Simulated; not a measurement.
VRu:

```
Ru V
1.0
     2.99000    0.00000    0.00000
     0.00000    2.99000    0.00000
     0.00000    0.00000    2.99000
Ru V
1 1
Direct
  0.00000 0.00000 0.00000
  0.50000 0.50000 0.50000
```

Program: an electronic-structure code. Alike in all runs: task single point; level PBE; potentials or basis built-in PAW; spin collinear, ferromagnetic start; cell as given; k mesh 8 × 8 × 8; cutoff (eV) 420; smearing fermi-dirac 0.05 eV.

Question: Order these runs on this cell by their pressure, lowest first.
A. fixed moment (μB) 4.5
B. fixed moment (μB) 6.0
C. fixed moment (μB) 0.8
D. fixed moment (μB) 1.5
E. fixed moment (μB) 3.0

Answer: C (5.2 GPa), D (8.4 GPa), E (19.7 GPa), A (37.1 GPa), B (61.4 GPa).

Caveats: the total moment is fixed, so each spin has its own Fermi level; the thresholds are loose for stress; the pressure on the cell as given is tens of GPa (some runs).

Cost: 5 timed runs behind this (PBE single point; inputs of 2 atoms) took 1.3 to 1.7 s of wall time each (median 1.5 s), on 2 threads of Arm Neoverse V1. The hosts were shared, and the program was a development build.
